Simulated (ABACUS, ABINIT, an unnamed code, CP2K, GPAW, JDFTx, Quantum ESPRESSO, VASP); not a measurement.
# One calculation of ZrS2, 9 ways

```
Zr S
1.0
     3.69138    0.00000    0.00000
    -1.84569    3.19683    0.00000
     0.00000    0.00000    6.04108
Zr S
1 2
Direct
  0.00233 0.00147 0.00065
  0.32714 0.66818 0.24361
  0.67227 0.34663 0.75504
```

The cell is a database's computed one, not the measured one.

Atoms were shifted at random by some hundredths of an Å from the given cell, which wasn't relaxed again for these runs.

Alike in all runs: task single point; functional PBE; k mesh 8 × 8 × 5; occupations fermi-dirac, width 0.05 eV; no spin polarisation; no spin-orbit coupling. Pressure is positive in compression and, in plane waves, holds the error of the finite cutoff, which the unnamed code's Pulay term estimates and takes out.

```json
{"program and potentials": "Quantum ESPRESSO, SSSP 1.3 efficiency PBE", "plane-wave cutoff (eV)": "748", "notes": "-", "pressure (GPa)": "-1.46", "largest force (eV/Å)": "0.451", "energy over the undisturbed cell (meV/atom)": "5.91"}
{"program and potentials": "VASP, PBE PAW files S, Zr_sv, 520 eV", "plane-wave cutoff (eV)": "520", "notes": "-", "pressure (GPa)": "-1.42", "largest force (eV/Å)": "0.439", "energy over the undisturbed cell (meV/atom)": "-"}
{"program and potentials": "unnamed code, all-electron LAPW, scalar-relativistic", "plane-wave cutoff (eV)": "-", "notes": "-", "pressure (GPa)": "-1.37", "largest force (eV/Å)": "0.443", "energy over the undisturbed cell (meV/atom)": "-"}
{"program and potentials": "JDFTx, PseudoDojo-SR-PBE-0.5-standard", "plane-wave cutoff (eV)": "898", "notes": "-", "pressure (GPa)": "-1.35", "largest force (eV/Å)": "0.436", "energy over the undisturbed cell (meV/atom)": "5.52"}
{"program and potentials": "GPAW, GPAW PAW data sets (gpaw-data 1.2.1)", "plane-wave cutoff (eV)": "600", "notes": "-", "pressure (GPa)": "-1.69", "largest force (eV/Å)": "0.470", "energy over the undisturbed cell (meV/atom)": "6.44"}
{"program and potentials": "ABINIT, JTH PAW PBE v2.0", "plane-wave cutoff (eV)": "544", "notes": "-", "pressure (GPa)": "-1.55", "largest force (eV/Å)": "0.454", "energy over the undisturbed cell (meV/atom)": "5.99"}
{"program and potentials": "unnamed code, unnamed-code PAW (earlier soft set)", "plane-wave cutoff (eV)": "420", "notes": "-", "pressure (GPa)": "-1.37", "largest force (eV/Å)": "0.443", "energy over the undisturbed cell (meV/atom)": "5.68"}
{"program and potentials": "ABACUS, PseudoDojo NC SR 0.4.1 PBE standard, plane waves", "plane-wave cutoff (eV)": "898", "notes": "-", "pressure (GPa)": "-1.36", "largest force (eV/Å)": "0.439", "energy over the undisturbed cell (meV/atom)": "5.53"}
{"program and potentials": "CP2K, POTENTIAL_UZH Zr GTH-PBE-q12, S GTH-PBE-q6; TZVP-MOLOPT-PBE-GTH basis", "plane-wave cutoff (eV)": "-", "notes": "atomic basis", "pressure (GPa)": "-1.20", "largest force (eV/Å)": "0.364", "energy over the undisturbed cell (meV/atom)": "-"}
```

Force on atom 3 (S), eV/Å:

| program and potentials | x | y | z |
| --- | --- | --- | --- |
| Quantum ESPRESSO, SSSP 1.3 efficiency PBE | -0.050 | -0.142 | 0.425 |
| VASP, PBE PAW files S, Zr_sv, 520 eV | -0.050 | -0.142 | 0.413 |
| unnamed code, all-electron LAPW, scalar-relativistic | -0.050 | -0.142 | 0.416 |
| JDFTx, PseudoDojo-SR-PBE-0.5-standard | -0.050 | -0.143 | 0.409 |
| GPAW, GPAW PAW data sets (gpaw-data 1.2.1) | -0.051 | -0.142 | 0.446 |
| ABINIT, JTH PAW PBE v2.0 | -0.051 | -0.141 | 0.428 |
| unnamed code, unnamed-code PAW (earlier soft set) | -0.050 | -0.142 | 0.416 |
| ABACUS, PseudoDojo NC SR 0.4.1 PBE standard, plane waves | -0.050 | -0.143 | 0.412 |
| CP2K, POTENTIAL_UZH Zr GTH-PBE-q12, S GTH-PBE-q6; TZVP-MOLOPT-PBE-GTH basis | -0.052 | -0.146 | 0.330 |

The pressure spans -1.69 (GPAW, GPAW PAW data sets (gpaw-data 1.2.1)) to -1.20 GPa (CP2K, POTENTIAL_UZH Zr GTH-PBE-q12, S GTH-PBE-q6; TZVP-MOLOPT-PBE-GTH basis), with all-electron results at -1.37. Rows in atomic bases carry the error of their basis and grid, which can be large.

The functional is the same throughout but for its coding, so the spread measures potentials, basis and numerics; runs on potential files found faulty are left out.

The runs agree closely on the in-plane force on atom 3 but less well on its component along the layer normal, which runs from 0.330 eV/Å in CP2K to 0.446 eV/Å in GPAW, against 0.416 eV/Å in the all-electron result. Symmetry suggests why: in the ideal octahedral 1T layer, threefold axes fix the in-plane position of sulfur, while its height above the zirconium plane is free and set by the balance of Zr–S bonding and repulsion. A small difference in the preferred bond length therefore shifts the normal force directly, but the lateral one hardly at all. The force draws this sulfur towards its zirconium plane, so stretched polar-covalent Zr–S bonds probably contribute to the tension. In keeping with this, a larger normal force mostly goes with a more negative pressure, VASP being slightly out of order, and the displacement energies, where given, follow the force without exception. The negative pressure is thus no evidence of attraction between the layers, nor does it show how contraction would divide between the in-plane and stacking directions.

Cost (inputs of 3 atoms): PBE single point in Quantum ESPRESSO, 4.3 min on one thread. The hosts were shared with other jobs. The unnamed code was a development build. Quantum ESPRESSO was version 7.5.
